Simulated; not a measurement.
# PIr$_{2}$: checking dH/dP = V

The calculation used DFT PBE, scalar-relativistic, plane waves, PAW. (420 eV cutoff, 14×14×14 k-mesh, Gaussian smearing of 0.10 eV, no spin polarisation)

Starting point, cell and atoms relaxed:

```
P Ir
1.0
     0.00000    2.79296    2.79296
     2.79296    0.00000    2.79296
     2.79296    2.79296    0.00000
P Ir
1 2
Direct
  0.00000 0.00000 0.00000
  0.25000 0.25000 0.25000
  0.75000 0.75000 0.75000
```

Cell and atoms were relaxed at each target pressure within the start's symmetry (Fm-3m), at zero temperature; other phases can be more stable under pressure. H = E + PV with P the target; E is the free energy at the smearing used, whose derivative the pressure is, per atom and counted from zero pressure.

A cell with an odd number of electrons and no spin polarisation is a metal by construction and may be lower with spin. Spin–orbit coupling is left out, which can shift energies with elements as heavy as these.

```tsv
P (GPa)	V (Å³/atom)	E − E0 (meV)	H − H0 (meV)
0	14.525	0.0	0.0
1	14.473	0.2	90.5
4	14.321	2.5	360.1
12	13.965	20.2	1066.1
25	13.475	76.0	2178.7
50	12.743	244.6	4221.3
90	11.896	608.2	7290.7
```

Thermodynamics gives dH/dP = V along a relaxed path. Integrate V over P by the trapezoid rule and compare with the computed enthalpies.

With 1 eV/Å³ = 160.22 GPa, each step adds the mean volume times ΔP / 160.22:
```tsv
P (GPa)	∫V dP (meV)	H − H0 (meV)	difference (meV)
1	90.5	90.5	0.0
4	360.1	360.1	0.0
12	1066.3	1066.1	0.2
25	2179.5	2178.7	0.8
50	4225.0	4221.3	3.7
90	7300.7	7290.7	10.0
```

V(P) curves upward, so the trapezoid rule runs high; integrating a smooth curve through the same points puts that excess at about 9.9 meV at 90 GPa, against the 10.0 meV found.

At 90 GPa, how much of the enthalpy change is stored energy and how much is the PV term?

E rises by 608 meV/atom and PV is 90 × 11.896 / 160.22 = 6683 meV/atom, so PV makes 92 % of ΔH. So between rival structures at high pressure a small difference in volume can outweigh the difference in energy: 1 % of this volume is worth 66.8 meV/atom at this pressure.

What bulk modulus do the lowest pressures give?

From the pressures that the runs reached, -1.01 GPa (14.578 Å³) and 0.99 GPa (14.473 Å³), B = −ΔP/Δln V = 2.00 / 0.0072 = 277 GPa, a mean over that range.

Timing: 8 of the runs behind this (inputs of 3 atoms) took 9.8 to 27 s of wall time each (median 24 s), on 1 to 2 threads of Arm Neoverse V2 (where recorded). Among them: PBE cell relaxation, 9.8 s on 2 threads. Launch command of the longest: `dft run input.yaml --threads 1 --pin off --max-ram 1331MiB --backend cpu --events-out ev --progress --plain --runs-dir out`. Some hosts were shared, and the program was a development build.
